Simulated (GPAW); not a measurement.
# Sn2Pt (Fm-3m) in GPAW: convergence with k mesh

Aim: find how far k mesh must go before the results for Sn2Pt settle, at LDA. This setting moves, with any that are tied to it; all else stays.

Program: GPAW 26.7.0. These are calculated values, not measurements. Logs are shortened: lines on timing, memory, paths and dates and some standing lists are left out, and cuts for length are marked. The log counts tension as positive stress, the text compression.

## 1. The crystal as given

Symmetry: Fm-3m, No. 225, cubic system. Conventional cell: a = 6.425 Å, b = 6.425 Å, c = 6.425 Å, α = 90.00°, β = 90.00°, γ = 90.00°. Pt (site symmetry m-3m) has 8 Sn at 2.78 Å as nearest neighbours. Sn (site symmetry -43m) is surrounded by 4 Pt at 2.78 Å.

## 2. With k mesh 2 × 2 × 2

File run.py:

```python
import json
import numpy as np
import spglib
from ase import Atoms
from ase.dft.bandgap import bandgap
from ase.io import read, write
from ase.units import GPa
from gpaw import GPAW, PW

atoms = read('Sn2Pt.cif')
cell, positions, numbers = spglib.find_primitive(
    (atoms.cell[:], atoms.get_scaled_positions(), atoms.numbers), symprec=1e-4)
atoms = Atoms(numbers, cell=cell, scaled_positions=positions, pbc=True)

calc = GPAW(mode=PW(450),
            xc='LDA',
            kpts={'size': (2, 2, 2), 'gamma': True},
            occupations={'name': 'fermi-dirac', 'width': 0.05},
            setups={'Pt': '10'},
            nbands=-14,
            convergence={'density': 1e-05, 'energy': 1e-05},
            maxiter=150,
            txt='gpaw.txt')
atoms.calc = calc
energy = atoms.get_potential_energy()
forces = atoms.get_forces()
stress = atoms.get_stress()
calc.write('gs.gpw')
write('result.traj', atoms)
print(f'Energy: {energy:.6f} eV')
print('Forces (eV/A):')
print(forces.round(4))
print('Stress (GPa):', (stress / GPa).round(3))
print('Fermi level:', round(calc.get_fermi_level(), 4), 'eV')
print(f'Gap: {bandgap(calc)[0]:.4f} eV, direct: {bandgap(calc, direct=True)[0]:.4f} eV')

size = (4, 4, 4)
dense = calc.fixed_density(kpts={'size': size, 'gamma': True}, update_fermi_level=True,
                           convergence={'bands': 'CBM+2.0', 'eigenstates': 1e-7}, txt='dense.txt')
ef = dense.get_fermi_level()
index = np.round(dense.get_bz_k_points() * size).astype(int) % size
recip = 2 * np.pi * atoms.cell.reciprocal()
sheets = []
for s, e_kn in enumerate(dense.eigenvalues()):
    for n in range(e_kn.shape[1] - 2):
        if e_kn[:, n].min() < ef < e_kn[:, n].max():
            e = np.empty(size)
            e[tuple(index.T)] = e_kn[dense.get_bz_to_ibz_map(), n] - ef
            de = np.array([(np.roll(e, -1, c) - np.roll(e, 1, c)) * size[c] / 2 for c in range(3)])
            v = np.linalg.norm(np.einsum('vc,cxyz->vxyz', np.linalg.inv(recip), de), axis=0)
            w = np.exp(-(e / 0.1)**2) / (0.1 * np.pi**0.5)
            sheets.append({'spin': s, 'band': n, 'filled': (e < 0).mean(), 'dos': w.mean(), 'bottom': e.min(), 'top': e.max(),
                           'velocity': (w * v).sum() / w.sum() * 1.519267e5, 'slice': e[:, :, 0].round(3).tolist()})
            print(f'spin {s} band {n}: filled share {sheets[-1]["filled"]:.3f}, from {e.min():.3f} to {e.max():.3f} eV,',
                  f'{w.mean():.3f} states/eV, mean velocity {sheets[-1]["velocity"]:.3e} m/s')
print('Fermi level on the dense mesh:', round(ef, 4), 'eV,', len(sheets), 'sheets')
json.dump({'ef': ef, 'sheets': sheets}, open('fermi.json', 'w'))
```

File Sn2Pt.cif:

```cif
data_Sn2Pt
_cell_length_a 6.42500000
_cell_length_b 6.42500000
_cell_length_c 6.42500000
_cell_angle_alpha 90.00000000
_cell_angle_beta 90.00000000
_cell_angle_gamma 90.00000000
_space_group_name_H-M_alt 'Fm-3m'
_space_group_name_Hall '-F 4 2 3'
_space_group_IT_number 225
loop_
_space_group_symop_operation_xyz
'x,y,z'
'-x,-y,-z'
'-y,x,z'
'y,-x,-z'
'-x,-y,z'
'x,y,-z'
'y,-x,z'
'-y,x,-z'
'x,-y,-z'
'-x,y,z'
'-y,-x,-z'
'y,x,z'
'-x,y,-z'
'x,-y,z'
'y,x,-z'
'-y,-x,z'
'z,x,y'
'-z,-x,-y'
'z,-y,x'
'-z,y,-x'
'z,-x,-y'
'-z,x,y'
'z,y,-x'
'-z,-y,x'
'-z,x,-y'
'z,-x,y'
'-z,-y,-x'
'z,y,x'
'-z,-x,y'
'z,x,-y'
'-z,y,x'
'z,-y,-x'
'y,z,x'
'-y,-z,-x'
'x,z,-y'
'-x,-z,y'
'-y,z,-x'
'y,-z,x'
'-x,z,y'
'x,-z,-y'
'-y,-z,x'
'y,z,-x'
'-x,-z,-y'
'x,z,y'
'y,-z,-x'
'-y,z,x'
'x,-z,y'
'-x,z,-y'
'x,y+1/2,z+1/2'
'-x,-y+1/2,-z+1/2'
[... 63 lines left out ...]
'-z+1/2,-x,-y+1/2'
'z+1/2,-y,x+1/2'
'-z+1/2,y,-x+1/2'
'z+1/2,-x,-y+1/2'
'-z+1/2,x,y+1/2'
'z+1/2,y,-x+1/2'
'-z+1/2,-y,x+1/2'
'-z+1/2,x,-y+1/2'
'z+1/2,-x,y+1/2'
'-z+1/2,-y,-x+1/2'
'z+1/2,y,x+1/2'
'-z+1/2,-x,y+1/2'
'z+1/2,x,-y+1/2'
'-z+1/2,y,x+1/2'
'z+1/2,-y,-x+1/2'
'y+1/2,z,x+1/2'
'-y+1/2,-z,-x+1/2'
'x+1/2,z,-y+1/2'
'-x+1/2,-z,y+1/2'
'-y+1/2,z,-x+1/2'
'y+1/2,-z,x+1/2'
'-x+1/2,z,y+1/2'
'x+1/2,-z,-y+1/2'
'-y+1/2,-z,x+1/2'
'y+1/2,z,-x+1/2'
'-x+1/2,-z,-y+1/2'
'x+1/2,z,y+1/2'
'y+1/2,-z,-x+1/2'
'-y+1/2,z,x+1/2'
'x+1/2,-z,y+1/2'
'-x+1/2,z,-y+1/2'
'x+1/2,y+1/2,z'
'-x+1/2,-y+1/2,-z'
'-y+1/2,x+1/2,z'
'y+1/2,-x+1/2,-z'
'-x+1/2,-y+1/2,z'
'x+1/2,y+1/2,-z'
'y+1/2,-x+1/2,z'
'-y+1/2,x+1/2,-z'
'x+1/2,-y+1/2,-z'
'-x+1/2,y+1/2,z'
'-y+1/2,-x+1/2,-z'
'y+1/2,x+1/2,z'
'-x+1/2,y+1/2,-z'
'x+1/2,-y+1/2,z'
'y+1/2,x+1/2,-z'
'-y+1/2,-x+1/2,z'
'z+1/2,x+1/2,y'
'-z+1/2,-x+1/2,-y'
'z+1/2,-y+1/2,x'
'-z+1/2,y+1/2,-x'
'z+1/2,-x+1/2,-y'
'-z+1/2,x+1/2,y'
'z+1/2,y+1/2,-x'
'-z+1/2,-y+1/2,x'
'-z+1/2,x+1/2,-y'
'z+1/2,-x+1/2,y'
'-z+1/2,-y+1/2,-x'
'z+1/2,y+1/2,x'
'-z+1/2,-x+1/2,y'
'z+1/2,x+1/2,-y'
'-z+1/2,y+1/2,x'
'z+1/2,-y+1/2,-x'
'y+1/2,z+1/2,x'
'-y+1/2,-z+1/2,-x'
'x+1/2,z+1/2,-y'
'-x+1/2,-z+1/2,y'
'-y+1/2,z+1/2,-x'
'y+1/2,-z+1/2,x'
'-x+1/2,z+1/2,y'
'x+1/2,-z+1/2,-y'
'-y+1/2,-z+1/2,x'
'y+1/2,z+1/2,-x'
'-x+1/2,-z+1/2,-y'
'x+1/2,z+1/2,y'
'y+1/2,-z+1/2,-x'
'-y+1/2,z+1/2,x'
'x+1/2,-z+1/2,y'
'-x+1/2,z+1/2,-y'
loop_
_atom_site_label
_atom_site_type_symbol
_atom_site_symmetry_multiplicity
_atom_site_Wyckoff_symbol
_atom_site_fract_x
_atom_site_fract_y
_atom_site_fract_z
_atom_site_occupancy
Pt1 Pt 4 a 0.0000000000 0.0000000000 0.0000000000 1
Sn1 Sn 8 c 0.2500000000 0.2500000000 0.7500000000 1
```

Potentials or basis: the program's PAW data sets (release 1.2.1) made for this functional, other valence, pw.

On the command line:

```
$ OMP_NUM_THREADS=1 python run.py
```

It took 9.7 s on 1 thread of Arm Neoverse V2, shared host; peak memory 0.18 GiB.

Results:

* Free energy: -17.3879 eV
* Pressure: -2.6 GPa
* Band gap on the k mesh: none (metal or under the smearing width)

## 3. With k mesh 3 × 3 × 3

run.py, as its differences from that of step 2:

```diff
@@ -16,3 +16,3 @@
             xc='LDA',
-            kpts={'size': (2, 2, 2), 'gamma': True},
+            kpts={'size': (3, 3, 3), 'gamma': True},
             occupations={'name': 'fermi-dirac', 'width': 0.05},
@@ -36,3 +36,3 @@
 
-size = (4, 4, 4)
+size = (6, 6, 6)
 dense = calc.fixed_density(kpts={'size': size, 'gamma': True}, update_fermi_level=True,
```

Sn2Pt.cif is that of step 2.

Potentials or basis: the program's PAW data sets (release 1.2.1) made for this functional, other valence, pw.

On the command line:

```
$ OMP_NUM_THREADS=1 python run.py
```

Wall time 15 s (1 thread of Arm Neoverse V2, shared host); peak memory 0.19 GiB.

What came out:

```yaml
Free_energy: -17.8930 eV
Pressure: -0.3 GPa
Band_gap_on_the_k_mesh: none (metal or under the smearing width)
```

## 4. With k mesh 4 × 4 × 4

run.py, as its differences from that of step 3:

```diff
@@ -16,3 +16,3 @@
             xc='LDA',
-            kpts={'size': (3, 3, 3), 'gamma': True},
+            kpts={'size': (4, 4, 4), 'gamma': True},
             occupations={'name': 'fermi-dirac', 'width': 0.05},
```

Sn2Pt.cif is that of step 3.

On the command line:

```
$ OMP_NUM_THREADS=1 python run.py
```

It took 18 s on 1 thread of Arm Neoverse V2, shared host; peak memory 0.2 GiB.

It converged, with:

| Item | Value |
| --- | --- |
| Free energy | -18.2538 eV |
| Pressure | -3.1 GPa |
| Band gap on the k mesh | none (metal or under the smearing width) |

## 5. With k mesh 5 × 5 × 5

run.py, as its differences from that of step 4:

```diff
@@ -16,3 +16,3 @@
             xc='LDA',
-            kpts={'size': (4, 4, 4), 'gamma': True},
+            kpts={'size': (5, 5, 5), 'gamma': True},
             occupations={'name': 'fermi-dirac', 'width': 0.05},
@@ -36,3 +36,3 @@
 
-size = (6, 6, 6)
+size = (8, 8, 8)
 dense = calc.fixed_density(kpts={'size': size, 'gamma': True}, update_fermi_level=True,
```

Sn2Pt.cif is that of step 4.

On the command line:

```
$ OMP_NUM_THREADS=1 python run.py
```

It took 27 s on 1 thread of Arm Neoverse V2, shared host; peak memory 0.21 GiB.

The run converged. Its results:

```yaml
Free_energy: -18.2384 eV
Pressure: -3.5 GPa
Band_gap_on_the_k_mesh: none (metal or under the smearing width)
```

## 6. With k mesh 6 × 6 × 6

run.py, as its differences from that of step 5:

```diff
@@ -16,3 +16,3 @@
             xc='LDA',
-            kpts={'size': (5, 5, 5), 'gamma': True},
+            kpts={'size': (6, 6, 6), 'gamma': True},
             occupations={'name': 'fermi-dirac', 'width': 0.05},
@@ -36,3 +36,3 @@
 
-size = (8, 8, 8)
+size = (10, 10, 10)
 dense = calc.fixed_density(kpts={'size': size, 'gamma': True}, update_fermi_level=True,
```

Sn2Pt.cif is that of step 5.

Potentials or basis: the program's PAW data sets (release 1.2.1) made for this functional, other valence, pw.

On the command line:

```
$ OMP_NUM_THREADS=1 python run.py
```

Wall time 43 s (1 thread of Arm Neoverse V2, shared host); peak memory 0.24 GiB.

The run converged. Its results:

```
Free energy            : -18.2207 eV
Pressure               : -2.7 GPa
Band gap on the k mesh : none (metal or under the smearing width)
```

## 7. With k mesh 7 × 7 × 7

run.py, as its differences from that of step 6:

```diff
@@ -16,3 +16,3 @@
             xc='LDA',
-            kpts={'size': (6, 6, 6), 'gamma': True},
+            kpts={'size': (7, 7, 7), 'gamma': True},
             occupations={'name': 'fermi-dirac', 'width': 0.05},
@@ -36,3 +36,3 @@
 
-size = (10, 10, 10)
+size = (12, 12, 12)
 dense = calc.fixed_density(kpts={'size': size, 'gamma': True}, update_fermi_level=True,
```

Sn2Pt.cif is that of step 6.

On the command line:

```
$ OMP_NUM_THREADS=1 python run.py
```

Run time: 60 s. Hardware: 1 thread of Arm Neoverse V2, shared host; peak memory 0.27 GiB.

It converged, with:

* Free energy: -18.2590 eV
* Pressure: -2.9 GPa
* Band gap on the k mesh: none (metal or under the smearing width)

(Part 1 of 2 ends here.)
